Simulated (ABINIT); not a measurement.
# ZrS2 (P-3m1) in ABINIT: notebook, part 2 of 2

ABINIT 10.8.3 (patched build). Earlier steps stand in the parts before.

### 4 Band structure, HCTH407

The input, run.abi:

```
# Datasets: ground state, then fixed potential
ndtset 2

# Pseudopotentials
pp_dirpath "./"
pseudos "Zr.GGA_PBE-JTH.xml, S.GGA_PBE-JTH.xml"

# Structure
acell 3*1.0 Angstrom
rprim
     3.6913825498     0.0000000000     0.0000000000
    -1.8456912749     3.1968310632     0.0000000000
     0.0000000000     0.0000000000     6.0410770100
ntypat 2
znucl 40 16
natom 3
typat 1 2 2
xred
     0.0000000000     0.0000000000     0.0000000000
     0.3333333333     0.6666666667     0.2379099700
     0.6666666667     0.3333333333     0.7620900300

# Plane-wave basis
ecut 544.227725 eV
pawecutdg 40.0

# Exchange and correlation
ixc 27

# Bands and occupations
occopt 3
tsmear 0.00183747

# SCF cycle
nstep 100

# Output
iomode 3
prtwf 0
prteig 0
prtebands 0
enunit 1
prtden1 1

# Dataset 1
kptopt1 1
ngkpt1 8 8 5
nshiftk1 1
shiftk1 0.0 0.0 0.0
nband1 16
tolvrs1 1.0e-9

# Dataset 2: bands along G-M-K-G-A-L-H-A
iscf2 -2
getden2 1
nband2 22
nbdbuf2 4
tolwfr2 1.0e-11
kptopt2 -7
ndivsm2 5
prteig2 1
kptbounds2
     0.0000000000     0.0000000000     0.0000000000
     0.5000000000     0.0000000000     0.0000000000
     0.3333333333     0.3333333333     0.0000000000
     0.0000000000     0.0000000000     0.0000000000
     0.0000000000     0.0000000000     0.5000000000
     0.5000000000     0.0000000000     0.5000000000
     0.3333333333     0.3333333333     0.5000000000
     0.0000000000     0.0000000000     0.5000000000
```

Potentials or basis: JTH PAW PBE v2.0.

Started as:

```
$ abinit run.abi > log 2>&1
```

run.abo:

```text
.Version 10.8.3 of ABINIT
 DATASET    1 : space group P-3 m 1 (#164); Bravais hP (primitive hexag.)
================================================================================
 Values of the parameters that define the memory need for DATASET  1.
     intxc =       0    ionmov =       0      iscf =       7    lmnmax =      18
     lnmax =       6     mgfft =      48  mpssoang =       3    mqgrid =    3251
     natom =       3  nloc_mem =       2    nspden =       1   nspinor =       1
    nsppol =       1      nsym =      12    n1xccc =       1    ntypat =       2
    occopt =       3   xclevel =       2
       mpw =        2071          nfft =       43200          nkpt =          40
 PAW method is used; the additional fine FFT grid is defined by:
   mgfftf=        72    nfftf =    115200
================================================================================
================================================================================

 DATASET    2 : space group P-3 m 1 (#164); Bravais hP (primitive hexag.)
================================================================================
 Values of the parameters that define the memory need for DATASET  2.
     intxc =       0    ionmov =       0      iscf =      -2    lmnmax =      18
     lnmax =       6     mgfft =      48  mpssoang =       3    mqgrid =    3251
     natom =       3  nloc_mem =       2    nspden =       1   nspinor =       1
    nsppol =       1      nsym =      12    n1xccc =       1    ntypat =       2
    occopt =       3   xclevel =       2
       mpw =        2072          nfft =       43200          nkpt =          56
 PAW method is used; the additional fine FFT grid is defined by:
   mgfftf=        72    nfftf =    115200
================================================================================
================================================================================

--------------------------------------------------------------------------------
------------- Echo of variables that govern the present computation ------------
--------------------------------------------------------------------------------
 -outvars: echo values of preprocessed input variables --------
            acell      1.8897261259E+00  1.8897261259E+00  1.8897261259E+00 Bohr
              amu      9.12240000E+01  3.20660000E+01
             ecut      2.00000000E+01 Hartree
           enunit           1
           getden1          0
           getden2          1
             iscf1          7
             iscf2         -2
                       outvar_i_n : Printing only first  50 k-points.
              ixc          27
           jdtset        1    2
                       outvar_i_n : Printing only first  50 k-points.
           kptopt1          1
           kptopt2         -7
         kptrlatt        8    0    0      0    8    0      0    0    5
          kptrlen1     5.58056164E+01
          kptrlen2     3.00000000E+01
            natom           3
            nband1         16
            nband2         22
           nbdbuf1          0
           nbdbuf2          4
           ndtset           2
           ndivsm1          0
           ndivsm2          5
            ngfft          30      30      48
          ngfftdg          40      40      72
             nkpt1         40
             nkpt2         56
            nstep         100
             nsym          12
           ntypat           2
           occopt           3
        pawecutdg      4.00000000E+01 Hartree
         pawxcdev           0
        prtebands           0
           prteig1          0
           prteig2          1
[... 724 lines left out ...]
  4.7639E-01  5.4117E-01  5.5064E-01  5.5064E-01

--- !ResultsGS
iteration_state: {dtset: 2, }
comment   : Summary of ground state results
lattice_vectors:
- [  6.9757020,   0.0000000,   0.0000000, ]
- [ -3.4878510,   6.0411352,   0.0000000, ]
- [  0.0000000,   0.0000000,  11.4159811, ]
lattice_lengths: [   6.97570,    6.97570,   11.41598, ]
lattice_angles: [ 90.000,  90.000, 120.000, ] # degrees, (23, 13, 12)
lattice_volume:   4.8108267E+02
convergence: {deltae:  0.000E+00, res2:  0.000E+00, residm:  9.994E-12, diffor:  0.000E+00, }
etotal    :  -6.85468528E+01
entropy   :   0.00000000E+00
fermie    :   2.05242691E-01
cartesian_stress_tensor: null
pressure_GPa: null
xred      :
- [  0.0000E+00,   0.0000E+00,   0.0000E+00, Zr]
- [  3.3333E-01,   6.6667E-01,   2.3791E-01,  S]
- [  6.6667E-01,   3.3333E-01,   7.6209E-01,  S]
cartesian_forces: null
force_length_stats: {min: null, max: null, mean: null, }
...

 Integrated electronic density in atomic spheres:
 ------------------------------------------------
 Atom  Sphere_radius  Integrated_density
    1        2.22030          8.94314077
    2        1.90380          3.65011658
    3        1.90380          3.65011658

================================================================================

 ----iterations are completed or convergence reached----

 Mean square residual over all n,k,spin=   52.206E-13; max=  99.937E-13
 reduced coordinates (array xred) for    3 atoms
       0.000000000000      0.000000000000      0.000000000000
       0.333333333333      0.666666666667      0.237909970000
       0.666666666667      0.333333333333      0.762090030000

 cartesian coordinates (angstrom) at end:
    1      0.00000000000000     0.00000000000000     0.00000000000000
    2     -0.00000000000000     2.13122070880000     1.43723245021679
    3      1.84569127490000     1.06561035440000     4.60384455978321
 length scales=  1.889726125908  1.889726125908  1.889726125908 bohr
              =  1.000000000000  1.000000000000  1.000000000000 angstroms
 Eigenvalues (   eV  ) for nkpt=  56  k points:
 kpt#   1, nband= 22, wtk=  1.00000, kpt=  0.0000  0.0000  0.0000 (reduced coord)
 -44.47261  -22.44774  -22.30555  -22.30555   -7.49279   -6.16399    0.98847    2.24807
   2.24807    4.88850    4.88850    4.95563    6.64960    6.64960    7.50906    9.93368
   9.93368   11.40420   11.41525   14.86471   14.86471   17.21742
 kpt#   2, nband= 22, wtk=  1.00000, kpt=  0.0556  0.0000  0.0000 (reduced coord)
 -44.47212  -22.44627  -22.31250  -22.30705   -7.46275   -6.17215    1.02901    2.21877
   2.26711    4.68267    4.79775    4.97283    6.69946    6.75651    7.53648    9.83441
   9.91870   11.53644   11.64128   14.82161   14.97758   17.10133
 kpt#   3, nband= 22, wtk=  1.00000, kpt=  0.1111  0.0000  0.0000 (reduced coord)
 -44.47073  -22.44205  -22.33240  -22.31134   -7.37532   -6.19539    1.14754    2.14789
   2.32047    4.18837    4.58569    4.99247    6.75377    7.01346    7.62900    9.67948
   9.88969   11.89662   12.17701   14.72522   15.30254   16.61055
 kpt#   4, nband= 22, wtk=  1.00000, kpt=  0.1667  0.0000  0.0000 (reduced coord)
 -44.46859  -22.43565  -22.36263  -22.31791   -7.23887   -6.22999    1.33261    2.07418
   2.39677    3.57946    4.34448    4.94402    6.73260    7.31595    7.78259    9.63381
   9.88336   12.38886   12.82366   14.65975   15.79607   15.87149
 kpt#   5, nband= 22, wtk=  1.00000, kpt=  0.2222  0.0000  0.0000 (reduced coord)
[... 193 lines left out ...]
   2.38077    3.79542    4.12435    4.26644    6.96552    7.00792    8.16586    9.53607
   9.93179   12.91029   13.52164   14.58368   14.71736   16.06727
 kpt#  54, nband= 22, wtk=  1.00000, kpt=  0.0606  0.0606  0.5000 (reduced coord)
 -44.47092  -22.44289  -22.32939  -22.31099   -7.21663   -6.43609    1.91774    1.99900
   2.33233    3.92265    4.23528    4.51121    6.80494    6.87971    7.98863    9.76991
  10.06959   12.35575   13.23599   14.76234   14.76328   15.50649
 kpt#  55, nband= 22, wtk=  1.00000, kpt=  0.0303  0.0303  0.5000 (reduced coord)
 -44.47217  -22.44668  -22.31174  -22.30693   -7.29286   -6.42805    1.83831    2.18619
   2.29018    3.68552    4.62718    4.71846    6.67757    6.71641    7.85943   10.04931
  10.15791   11.92690   13.03406   14.75901   14.92092   15.10219
 kpt#  56, nband= 22, wtk=  1.00000, kpt=  0.0000  0.0000  0.5000 (reduced coord)
 -44.47261  -22.44801  -22.30558  -22.30558   -7.31906   -6.42524    1.81025    2.27419
   2.27419    3.57716    4.79682    4.79682    6.62793    6.62793    7.81376   10.18727
  10.18727   11.74858   12.96335   14.72611   14.98370   14.98370

== END DATASET(S) ==============================================================
================================================================================

 -outvars: echo values of variables after computation  --------
            acell      1.8897261259E+00  1.8897261259E+00  1.8897261259E+00 Bohr
           etotal1    -6.8546852801E+01
            fcart1    -0.0000000000E+00 -0.0000000000E+00 -0.0000000000E+00
                      -0.0000000000E+00 -0.0000000000E+00 -6.5619944184E-03
                      -0.0000000000E+00 -0.0000000000E+00  6.5619944184E-03
            rprim      3.6913825498E+00  0.0000000000E+00  0.0000000000E+00
                      -1.8456912749E+00  3.1968310632E+00  0.0000000000E+00
                       0.0000000000E+00  0.0000000000E+00  6.0410770100E+00
           strten1    -3.0155427500E-05 -3.0155427481E-05 -4.9934026754E-05
                       0.0000000000E+00  0.0000000000E+00  0.0000000000E+00
           xangst      0.0000000000E+00  0.0000000000E+00  0.0000000000E+00
                      -3.8164015073E-16  2.1312207088E+00  1.4372324502E+00
                       1.8456912749E+00  1.0656103544E+00  4.6038445598E+00
             xred      0.0000000000E+00  0.0000000000E+00  0.0000000000E+00
                       3.3333333333E-01  6.6666666667E-01  2.3790997000E-01
                       6.6666666667E-01  3.3333333333E-01  7.6209003000E-01
 Calculation completed.
```

What came out:

| Quantity | Value |
| --- | --- |
| Free energy | -1865.2549 eV |
| Pressure | 1.1 GPa |
| Largest force | 0.337 eV/Å |
| Band gap on the k mesh | 1.20 eV, indirect (least direct gap 1.69 eV) |
| Band gap along the path | 1.18 eV, indirect (least direct gap 1.69 eV) |
| Valence electrons inside the program's atomic spheres | Zr 8.94; S 3.65 |

Forces in eV/Å, atoms in the order of the input:
```
Zr   0.000  0.000  0.000
S    0.000  0.000 -0.337
S    0.000  0.000  0.337
```

Stress tensor (GPa, compression positive):
```
0.89 0.00 0.00
0.00 0.89 0.00
0.00 0.00 1.47
```

Levels at the corners of the path, in eV from the valence-band top:
```csv
point,band 10,band 11,band 12,band 13,band 14,band 15
Γ,-0.11,-0.11,-0.04,1.66,1.66,2.52
M,-2.26,-1.55,-1.13,1.32,3.21,3.49
K,-1.91,-1.91,-1.36,2.29,3.19,3.19
Γ,-0.11,-0.11,-0.04,1.66,1.66,2.52
A,-1.42,-0.20,-0.20,1.63,1.63,2.82
L,-2.14,-0.96,-0.77,1.18,3.20,3.49
H,-1.74,-1.73,-1.73,2.36,2.98,2.98
A,-1.42,-0.20,-0.20,1.63,1.63,2.82
```

Caveat: the PAW data sets were made with another functional, which shifts forces and pressure a little.

### 5 Band structure, revPBE

run.abi, as its differences from that of step 4:

```diff
@@ -8,7 +8,7 @@
 # Structure
-acell 3*1.0 Angstrom
+acell 6.9757020403 6.9757020403 11.4159810467
 rprim
-     3.6913825498     0.0000000000     0.0000000000
-    -1.8456912749     3.1968310632     0.0000000000
-     0.0000000000     0.0000000000     6.0410770100
+     1.0000000000     0.0000000000     0.0000000000
+    -0.5000000000     0.8660254038     0.0000000000
+     0.0000000000     0.0000000000     1.0000000000
 ntypat 2
@@ -23,3 +23,3 @@
 # Plane-wave basis
-ecut 544.227725 eV
+ecut 20.0
 pawecutdg 40.0
@@ -27,3 +27,3 @@
 # Exchange and correlation
-ixc 27
+ixc 14
 
@@ -43,2 +43,5 @@
 prtden1 1
+prtvha1 1
+prtvclmb1 1
+prtpot1 1
 
@@ -59,3 +62,3 @@
 kptopt2 -7
-ndivsm2 5
+ndivsm2 6
 prteig2 1
```

Started as:

```
$ abinit run.abi > log 2>&1
```

Results (log left out):

| Property | Result |
| --- | --- |
| Free energy | -1856.1288 eV |
| Pressure | 1.9 GPa |
| Largest force | 0.083 eV/Å |
| Band gap on the k mesh | 1.10 eV, indirect (least direct gap 1.67 eV) |
| Band gap along the path | 1.07 eV, indirect (least direct gap 1.67 eV) |
| Valence electrons inside the program's atomic spheres | Zr 8.91; S 3.60 |

Forces in eV/Å, atoms in the order of the input:
```
Zr   0.000  0.000  0.000
S    0.000  0.000  0.083
S    0.000  0.000 -0.083
```

Stress tensor (GPa, compression positive):
```
1.51 0.00 0.00
0.00 1.51 0.00
0.00 0.00 2.54
```

Levels at the corners of the path, in eV from the valence-band top:
```
point  band 9  band 10  band 11  band 12  band 13  band 14  band 15  band 16
    Γ   -2.76    -0.09    -0.09    -0.04     1.63     1.63     2.48     5.00
    M   -2.43    -2.32    -1.63    -1.16     1.23     3.28     3.54     5.67
    K   -3.23    -1.96    -1.96    -1.40     2.25     3.21     3.21     5.03
    Γ   -2.76    -0.09    -0.09    -0.04     1.63     1.63     2.48     5.00
    A   -2.73    -1.52    -0.18    -0.18     1.60     1.60     2.79     5.28
    L   -2.54    -2.18    -0.97    -0.79     1.07     3.27     3.54     5.30
    H   -3.01    -1.82    -1.74    -1.74     2.34     2.98     2.98     5.52
    A   -2.73    -1.52    -0.18    -0.18     1.60     1.60     2.79     5.28
```

Caveat: the PAW data sets were made with another functional, which shifts forces and pressure a little; this functional lacks dispersion, which binds the layers, so the pressure and a relaxed spacing across them are unreliable.

### 6 Band structure, RPBE

run.abi, as its differences from that of step 5:

```diff
@@ -27,3 +27,3 @@
 # Exchange and correlation
-ixc 14
+ixc 15
 
@@ -31,3 +31,3 @@
 occopt 3
-tsmear 0.00183747
+tsmear 0.05 eV
```

Potentials or basis: JTH PAW PBE v2.0.

Started as:

```
$ abinit run.abi > log 2>&1
```

Results (log left out):

```
Free energy                                           : -1856.2407 eV
Pressure                                              : 2.4 GPa
Largest force                                         : 0.108 eV/Å
Band gap on the k mesh                                : 1.11 eV, indirect (least direct gap 1.68 eV)
Band gap along the path                               : 1.09 eV, indirect (least direct gap 1.68 eV)
Valence electrons inside the program's atomic spheres : Zr 8.91; S 3.60
```

Forces on the atoms (eV/Å):
```
Zr   0.000  0.000  0.000
S    0.000  0.000  0.108
S    0.000  0.000 -0.108
```

Stress tensor (GPa, compression positive):
```
2.06 0.00 0.00
0.00 2.06 0.00
0.00 0.00 3.04
```

Levels at the corners of the path, in eV from the valence-band top:
```tsv
point	band 8	band 9	band 10	band 11	band 12	band 13	band 14	band 15	band 16	band 17
Γ	-2.76	-2.76	-0.09	-0.09	-0.04	1.64	1.64	2.49	5.01	5.01
M	-2.53	-2.43	-2.32	-1.62	-1.16	1.25	3.29	3.56	5.67	6.00
K	-3.23	-3.23	-1.96	-1.96	-1.40	2.26	3.22	3.22	5.04	5.04
Γ	-2.76	-2.76	-0.09	-0.09	-0.04	1.64	1.64	2.49	5.01	5.01
A	-2.73	-2.73	-1.51	-0.19	-0.19	1.62	1.62	2.80	5.28	5.28
L	-3.01	-2.54	-2.18	-0.97	-0.79	1.09	3.28	3.55	5.30	6.03
H	-3.35	-3.00	-1.81	-1.74	-1.74	2.35	2.99	2.99	5.52	5.52
A	-2.73	-2.73	-1.51	-0.19	-0.19	1.62	1.62	2.80	5.28	5.28
```

Caveat: the PAW data sets were made with another functional, which shifts forces and pressure a little; this functional lacks dispersion, which binds the layers, so the pressure and a relaxed spacing across them are unreliable.

### 7 Overview

```tsv
task	level	potentials or basis	cutoff (eV)	fine-grid cutoff	gap on the mesh (eV)	pressure (GPa)	largest force (eV/Å)
equation of state	LDA	JTH PAW LDA v2.0	408	816.342 eV	-	-	-
band structure	BLYP	JTH PAW PBE v2.0	544	1088.46 eV	1.09	4.1	0.27
band structure	HCTH407	JTH PAW PBE v2.0	544	1088.46 eV	1.20	1.1	0.34
band structure	revPBE	JTH PAW PBE v2.0	544	1088.46 eV	1.10	1.9	0.08
band structure	RPBE	JTH PAW PBE v2.0	544	1088.46 eV	1.11	2.4	0.11
```

Alike in all rows: no spin polarisation; cell as given; k mesh 8 × 8 × 5; smearing fermi-dirac 0.05 eV.

Caveats: the PAW data sets were made with another functional, which shifts forces and pressure a little (some runs); this functional lacks dispersion, which binds the layers, so the pressure and a relaxed spacing across them are unreliable (some runs); pressures at fixed basis lie under the slope of the energies (some runs); the fit is rough or its minimum lies at the end of the range (some runs).

Total energies depend on the potentials used, so only differences within one code and one set of settings carry meaning.

### 8 Comparison with measurements

Step 3. A measured gap of ZrS2 is 1.68 eV (indirect; quoted in “Stress-Tuned Optical Transitions in Layered 1T-MX2 (M= Hf, Zr, Sn; X= S, Se) Crystals”, 2022, arxiv:2210.12074); the calculated 1.06 eV misses it by -0.62 eV. Spin-orbit coupling on Zr is left out. The value is that of BLYP, without temperature or zero-point motion. Semilocal functionals fall short of measured gaps as a rule. The cell is a database's relaxed one, not the measured one, which moves gaps too.

Step 4. Against the measured gap of ZrS2, 1.68 eV (indirect; quoted in “Stress-Tuned Optical Transitions in Layered 1T-MX2 (M= Hf, Zr, Sn; X= S, Se) Crystals”, 2022, arxiv:2210.12074), the calculated 1.18 eV is off by -0.50 eV. Spin-orbit coupling on Zr is left out. The value is that of HCTH407, without temperature or zero-point motion. The cell is a database's relaxed one, not the measured one, which moves gaps too.

Step 5. Against the measured gap of ZrS2, 1.68 eV (indirect; quoted in “Stress-Tuned Optical Transitions in Layered 1T-MX2 (M= Hf, Zr, Sn; X= S, Se) Crystals”, 2022, arxiv:2210.12074), the calculated 1.07 eV is off by -0.61 eV. Spin-orbit coupling on Zr is left out. The value is that of revPBE, without temperature or zero-point motion. Semilocal functionals fall short of measured gaps as a rule. The cell is a database's relaxed one, not the measured one, which moves gaps too.

Step 6. A measured gap of ZrS2 is 1.68 eV (indirect; quoted in “Stress-Tuned Optical Transitions in Layered 1T-MX2 (M= Hf, Zr, Sn; X= S, Se) Crystals”, 2022, arxiv:2210.12074); the calculated 1.09 eV misses it by -0.59 eV. Spin-orbit coupling on Zr is left out. The value is that of RPBE, without temperature or zero-point motion. Semilocal functionals fall short of measured gaps as a rule. The cell is a database's relaxed one, not the measured one, which moves gaps too.
